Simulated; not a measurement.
**Charge transition levels of the Br on the F site in ZnF$_{2}$, term by term**

All numbers below come from DFT PBE, scalar-relativistic, plane waves, PAW. (420 eV cutoff, 2×2×2 k-mesh, shifted by half a step, Gaussian smearing of 0.01 eV, collinear spin in charge +1, -1 alone)

Host crystal, relaxed:

```
Zn F
1.0
     4.79987    0.00000    0.00000
     0.00000    4.79987    0.00000
     0.00000    0.00000    3.17548
Zn F
2 4
Direct
  0.50000 0.50000 0.50000
  0.00000 0.00000 0.00000
  0.69562 0.69562 0.00000
  0.80438 0.19562 0.50000
  0.30438 0.30438 0.00000
  0.19562 0.80438 0.50000
```

The Br on the F site was set at (0.696, 0.696, 0.000) of the host cell, in a supercell of 48 sites (585 Å³), relaxed at fixed cell in each charge q. The host's Kohn–Sham gap is 3.52 eV and its static dielectric constant 8.6 (mean). For each charge: the supercell's free energy over the neutral one with q electrons exchanged at the valence band top, F(q) − F(0) + qE_v; the image-charge term; and the term that aligns the potential far from the defect with the host's.

```tsv
q	F(q) − F(0) + qE_v (eV)	image charge (eV)	alignment (eV)
+1	-0.730	0.291	0.281
0	0.000	0.000	0.000
-1	4.629	0.291	-0.478
```

Task: Add the terms and find the levels between neighbouring charges, ε(q/q′) = [A(q′) − A(q)]/(q − q′), with and without the two corrections.

Result: A(q): -0.158 eV for +1, 0.000 eV for 0, 4.442 eV for -1.
```json
{"level": "(+1/0)", "corrected (eV over E_v)": "0.16", "uncorrected (eV)": "0.73"}
{"level": "(0/-1)", "corrected (eV over E_v)": "4.44", "uncorrected (eV)": "4.63"}
```

As a check, a point charge in a simple cubic cell of this volume has q²αe²/(2εL) = 0.284 q² eV (e² = 14.40 eV Å, α = 2.837, L = 8.36 Å); the shape of the real cell and the anisotropy of ε can change it somewhat. The term grows as q², so it pushes donor levels down and acceptor levels up. The program doubts the alignment for q = +1, so levels beside it are uncertain by about that term.

Task: Which of these charges is lowest with the Fermi level at the valence band top, at mid-gap and at the conduction band bottom?

Result: The line A(q) + qE_F that lies lowest gives the charge: +1 at E_F = 0.00 eV, 0 at E_F = 1.76 eV, 0 at E_F = 3.52 eV. (0/-1) falls outside this Kohn–Sham gap, so the change of charge isn't reached within it; the real gap is usually wider and may hold a localised level, while a level that comes from a carrier in the host's bands only marks the band edge and moves with it. In charge -1 the cell has partly filled levels, from a carrier spread over the host's bands, a defect level that the small cell broadens into a band, or a degenerate defect level that the symmetric start can't split, so the levels beside it are doubtful. In charge -1 the extra carrier may sit in the host's bands, sampled away from their edge; a term of -0.92 eV would put the level beside it at that edge (it also undoes corrections that don't apply to a spread carrier) and isn't included above. Charges beyond those computed could lie lower near the band edges.

Task: The neutral defect forms at 3.57 eV with atoms taken from and returned to the elements. What are the formation energies at those three Fermi levels, and what share of sites would hold the defect at 1200 K with E_F at mid-gap, if the host still stood at that temperature?

Result: E_f = E_f(0) + A(q) + qE_F = 3.41, 3.57, 3.57 eV. In the dilute limit the share is exp(−E_f/k_BT) = exp(−3.570/0.1034) = 1.0×10⁻¹⁵, leaving out degeneracy and vibrational entropy. Both elements stand at their elemental potentials, a limit that the host or competing compounds often put out of reach. The small cell and the narrow Kohn–Sham gap leave errors of tenths of an eV or more, which change the share by orders of magnitude.

Run times: 7 of the runs behind this (inputs of 2 to 48 atoms) needed 3.8 s to 6.3 min of wall time each (median 11 s), on 1 to 4 threads of Arm Neoverse V2 (where recorded). For example: PBE single point, 8.9 s on 4 threads; PBE relaxation (3 runs), 2.7 to 6.3 min each on 4 threads. Launch command of the longest: `dft run input.yaml --threads 4 --pin off --max-ram 6144MiB --backend cpu --events-out ev --progress --plain --runs-dir out`. The times give a sense of scale, and aren't a controlled comparison. Some machines were shared with other jobs. The program was a development build.
